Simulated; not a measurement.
Crystal: TaCuN2.

```
Ta Cu N
1.0
     1.56800    0.90529    5.81267
    -1.56800    0.90529    5.81267
     0.00000   -1.81057    5.81267
Ta Cu N
1 1 2
Direct
  0.50000 0.50000 0.50000
  0.00000 0.00000 0.00000
  0.88100 0.88100 0.88100
  0.11900 0.11900 0.11900
```

Base run:

* Program: an electronic-structure code
* Functional: PBEsol
* Potentials or basis: built-in PAW
* Cutoff: 420 eV
* Density cutoff: 1680 eV
* k mesh: 10 × 10 × 10
* Occupations: fermi-dirac, width 0.05 eV
* Spin: no spin polarisation
* Hubbard terms: Cu d U = 8 eV, Ta d U = 8 eV

Its results: band gap on the k mesh 1.44 eV, indirect (least direct gap 1.87 eV); pressure 26.3 GPa; largest force 6.112 eV/Å.

Problem. The run is repeated on the same cell with these changes: hubbard terms from Cu d U = 8 eV, Ta d U = 8 eV to Cu d U = 5 eV, Ta d U = 5 eV. What comes out?

Solution. Band gap on the k mesh 1.26 eV, indirect (least direct gap 1.86 eV); pressure 22.6 GPa; largest force 6.206 eV/Å.

Caveats: the k mesh misses the band edges, so the gap on the mesh is wider than the one along the path; spin-orbit coupling is left out, which moves the levels of the heavy elements; the PAW data sets come from PBE, with cores solved anew for the run's functional, which leaves a small shift of forces and pressure; forces of over 1 eV/Å show positions far from the minimum, so gaps and moduli don't describe the material at rest.

Not every run made on this cell is shown here.

Time and hardware: of two timed runs behind this (PBEsol+U band structure; inputs of 4 atoms), the shorter took 11 s of wall time and the longer 13 s, on 2 threads of Arm Neoverse V1. Launch command: `dft run input.yaml --threads 2 --pin off --max-ram 5632MiB --backend cpu --events-out ev --progress --plain --runs-dir out`. The hosts were shared with other jobs. The program was a development build.
